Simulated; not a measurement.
LaSb:

```
La Sb
1.0
     0.00000    3.24500    3.24500
     3.24500    0.00000    3.24500
     3.24500    3.24500    0.00000
La Sb
1 1
Direct
  0.00000 0.00000 0.00000
  0.50000 0.50000 0.50000
```

The cell isn't the ideal one: strain_z = 0.

Base run:

```yaml
Program: an electronic-structure code
Functional: PBEsol
Potentials_or_basis: all-electron LAPW, scalar-relativistic
Cutoff: 163 eV (chosen from the basis error)
Basis_error_allowed: 0.001 eV/atom
k_mesh: 7 × 7 × 7
Occupations: fermi-dirac, width 0.05 eV
Spin: no spin polarisation
```

Its results: pressure -0.9 GPa.

The run is repeated on the same cell with these changes: functional from PBEsol to LDA. What comes out?

Pressure -2.3 GPa.

LDA binds more tightly than PBEsol, so the same cell stands under less pressure.

Timing: of two timed runs behind this, the shorter took 5.1 s of wall time and the longer 12 s, on 2 threads of Intel Xeon Platinum 8259CL (Skylake/Cascade Lake) or Intel Xeon Platinum 8488C (Sapphire Rapids). Shared hosts; development build.
